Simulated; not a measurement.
Crystal: ReSe2.

```xyz
12
Lattice="6.6065 0.0000 0.0000 -3.2505 5.8811 0.0000 -1.7332 -1.2021 6.3880" Properties=species:S:1:pos:R:3 pbc="T T T"
Re   -1.4743    3.4930    3.2304
Re    3.0970    1.1860    3.1576
Re    1.4531    3.4964    3.2342
Re    0.1697    1.1826    3.1537
Se   -3.2875    4.8131    1.8595
Se    4.9103   -0.1341    4.5284
Se   -3.3100    2.8169    4.9698
Se    4.9327    1.8621    1.4181
Se   -0.0416    2.8296    4.9647
Se    1.6643    1.8494    1.4232
Se    0.0158    4.8131    1.8595
Se    1.6070   -0.1341    4.5284
```

```yaml
Program: an electronic-structure code
Task: relaxation of cell and atoms
Functional: PBEsol
Dispersion: D4
Potentials_or_basis: built-in PAW
Cutoff: "420 eV (not typed: the program's choice for these potentials)"
k_mesh: 5 × 5 × 4
Occupations: fermi-dirac, width 0.05 eV
Spin: no spin polarisation
```

At the start: volume 20.68 Å³/atom.

Where does the relaxation end?

It ends after 8 steps and the volume is 19.78 Å³/atom (-4.4 %); space group P-1 (No. 2, to 0.05 Å).

Step by step:
```tsv
step	energy change (eV)	largest force (eV/Å)	volume (Å³)
1	0.0000	2.5674	248.19
2	-1.0750	1.2090	237.95
3	-1.2206	0.1795	239.15
4	-1.2321	0.1509	237.35
5	-1.2355	0.0575	237.39
6	-1.2367	0.0181	237.17
7	-1.2367	0.0032	237.30
8	-1.2338	0.0030	237.30
```

Final structure:
```
Re Se
1.0
     6.54542   -0.06700    0.06099
    -3.28013    5.86456   -0.25270
    -1.64600   -1.41628    6.25684
Re Se
4 8
Direct
  0.25198 0.68359 0.50951
  0.74802 0.31641 0.49049
  0.69769 0.70982 0.50287
  0.30231 0.29018 0.49713
  0.01049 0.84582 0.30049
  0.98951 0.15418 0.69951
  0.02680 0.68630 0.76931
  0.97320 0.31370 0.23069
  0.53089 0.64440 0.80320
  0.46911 0.35560 0.19680
  0.49315 0.87303 0.27207
  0.50685 0.12697 0.72793
```

Caveat: the plane-wave basis is chosen anew once the cell has moved, so the energies of steps on either side of that aren't comparable; the PAW data sets come from PBE, with cores solved anew for the run's functional, which leaves a small shift of forces and pressure.

The PBEsol+D4 cell relaxation behind this (12 atoms in its input) took 5.8 min (wall time) on 2 threads of Arm Neoverse V2, with a peak memory of 1.3 GiB. The command was `dft run input.yaml --threads 2 --pin off --max-ram 5120MiB --backend cpu --events-out ev --progress --plain --runs-dir out`. The host was shared, so the time is rough. The program was a development build.
